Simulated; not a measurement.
The system is SnSeS.

```
Sn Se S
1.0
     3.76020    0.00000    0.00000
    -1.88010    3.25643    0.00000
     0.00000    0.00000    6.36403
Sn Se S
1 1 1
Direct
  0.33333 0.66667 0.00765
  0.00000 0.00000 0.75771
  0.66667 0.33333 0.23464
```

The cell comes from a database or a generator and needn't be the stable form of this composition.

Base run:

| Quantity | Value |
| --- | --- |
| Program | unnamed code |
| Functional | LDA |
| Potentials or basis | all-electron LAPW, scalar-relativistic |
| Cutoff | 237 eV |
| Density cutoff | 946 eV |
| Basis error allowed | 0.002 eV/atom |
| k mesh | 8 × 8 × 4 |
| Occupations | fermi-dirac, width 0.05 eV |
| Spin | no spin polarisation |

Its results: band gap on the k mesh 0.85 eV, indirect (least direct gap 1.18 eV); pressure -2.3 GPa; largest force 0.083 eV/Å.

Problem. The run is repeated on the same cell with these changes: functional from LDA to PBEsol. What comes out?

Solution. Band gap on the k mesh 0.93 eV, indirect (least direct gap 1.32 eV); pressure -0.7 GPa; largest force 0.049 eV/Å.

PBEsol binds less tightly than LDA, so the same cell stands under more pressure.

Caveats: spin-orbit coupling is left out, which moves the levels of the heavy elements; this functional lacks dispersion, which binds the layers, so the pressure and a relaxed spacing across them are unreliable (some runs).

Not every run made on this cell is shown here.

Wall-clock times with 3 atoms in the input: LDA band structure, 25 s; PBEsol band structure, 25 s. They ran on 2 threads of Arm Neoverse V1. Launch command: `dft run input.yaml --threads 2 --pin off --max-ram 6144MiB --backend cpu --events-out ev --progress --plain --runs-dir out`. The times give a sense of scale, and aren't a controlled comparison. The hosts were shared, so the times are rough. The program was a development build.
